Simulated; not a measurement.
# Settings compared: TaP

Run with:

```bash
dft run input.yaml --threads 1 --pin off --max-ram 2560MiB --backend cpu --events-out ev --progress --plain --runs-dir out
```

Input:

```yaml
crystal:
  lattice:
    - [0.0, 3.305645, 0.0]
    - [3.305645, 0.0, 0.0]
    - [1.652823, 1.652823, -5.653348]
  atoms:
    - { symbol: Ta, position: [0.0, 0.0, 0.0] }
    - { symbol: Ta, position: [0.75, 0.25, 0.5] }
    - { symbol: P, position: [0.5, 0.5, 0.0] }
    - { symbol: P, position: [0.25, 0.75, 0.5] }
  symmetry: { tolerance: 0.0003 }
kpoints:
  mp_grid: { grid: [6, 6, 6], shift: [0, 0, 0] }
magnetization:
  spin_polarized: false
scf:
  occupations: { method: fermi_dirac }
hamiltonian:
  pseudopotentials: { kind: paw }
  xc: pbe
basis:
  ecutwfc: 420
output:
  forces: true
  stress: true
  eigenvalues: true
```

Origin of the cell: a database entry, scaled a little.

The smearing width isn't typed, so it takes its default of 0.1 eV.

Output of this run (shortened):

```
SCF iter   1: F=—  HF=-21376.063908 eV  Δρ=4.15e-3  dr2=8.55e-3
SCF iter   2: F=—  HF=-21376.064255 eV  Δρ=2.50e-3  dr2=3.13e-3
SCF iter   3: F=—  HF=-21376.064368 eV  Δρ=2.68e-4  dr2=5.03e-5
SCF iter   4: F=—  HF=-21376.064350 eV  Δρ=6.76e-5  dr2=1.83e-6
SCF iter   5: F=—  HF=-21376.064351 eV  Δρ=2.32e-5  dr2=1.97e-7
SCF iter   6: F=-21376.064351 eV  HF=-21376.064351 eV  Δρ=3.93e-6  dr2=1.18e-8
SCF 1 converged in 6 iterations: F = -21376.064351 eV  dr2 = 1.18e-8
SCF converged after 6 iterations
Free energy (F): -21376.064351 eV
Harris-Foulkes:  -21376.064351 eV  (|F-HF|=7.49e-9)
Internal energy: -21376.015607 eV  (E = F + TS)
E sigma→0 (E₀):  -21376.039979 eV
Entropy (-TS):   -0.048744 eV (-12.186 meV/atom)
Fermi energy:    16.658990 eV
--- Per-component energies (eV) ---
  E_band       = -194.698852
  E_kinetic    = 891.068634
  E_local      = -1427.668585  (includes V_loc(G=0)·N_el)
  E_nonlocal   = 100.543951
  E_hartree    = 512.129106
  E_xc         = -566.585314
  E_vxc        = -538.484109  (∫ρ·V_xc dr)
  E_paw        = -17934.509910  (= ΣΔE_a)
  E_vpaw       = -244.413970  (= ΣTr[D̂ρ^β])
  E_aug_tail   = 0.000307  (compensation charges beyond the density's cutoff)
  E_ewald      = -2950.993797
  E_smearing   = -0.048744  (= −TS)
  Σ components = -21376.064351   (vs F -21376.064351, Δ=0.00e0)
--- Forces (eV/Å), atoms counted from 1 ---
  atom   1  Ta    -0.000000     0.000000     0.000000
  atom   2  Ta     0.000000    -0.000000     0.000000
  atom   3  P     -0.000000     0.000000     0.000000
  atom   4  P      0.000000    -0.000000     0.000000
  max |Σ_I F_I| component: 1.11e-16 eV/Å
--- Stress (GPa, compression-positive) ---
       40.623912      -0.000000       0.000002
       -0.000000      40.623912       0.000002
        0.000002       0.000002      -9.578073
  P = ⅓ Tr σ = 23.8899 GPa (238.899 kbar)
```

The same input was run again with these changes:

1. `hamiltonian.pseudopotentials` { kind: paw } → { kind: nc, accuracy: standard }; typed moments: none
2. `scf.occupations.method` fermi_dirac → methfessel_paxton; `scf.occupations.width` default → 0.15; `scf.convergence.dr2_threshold` default → 1.0e-06; `scf.initial_density.chi_scale` default → 0.0
3. `scf.n_extra_bands` default → 16; `scf.occupations.method` fermi_dirac → gaussian; `scf.occupations.width` default → 0.3
4. `kpoints.mp_grid.grid` [6, 6, 6] → [3, 3, 3]

```csv
run,end,SCF iterations,P (GPa),max force component (eV/Å),gap on mesh (eV),moment (μB),ΔE(σ→0) (meV/atom)
base,converged,6,23.89,0.000,none,–,0
1,converged,7,23.82,0.000,none,–,–
2,converged,6,23.84,0.000,none,–,0.06
3,converged,6,23.93,0.000,–,–,0.18
4,converged,6,26.00,0.000,none,–,109.29
```

Energies are compared only where functional, datasets, charge and starting cell are the same.

Not properties of the system: run 4 (too coarse or loose: `kpoints.mp_grid.grid` = [3, 3, 3]).

Caveats of the base run: no moments, though an odd count or open d shells may carry them; no spin-orbit coupling, though heavy elements are present; the k mesh is coarse if the cell is a metal.

Run 1: the cutoff lies below the datasets' advice.
Run 2: the SCF threshold is loose for forces.
Run 3: wide smearing.

Time of the base run: 4.2 s on 1 thread of Arm Neoverse V1, on a shared host, peak memory 0.33 GiB, from the program's own first density.
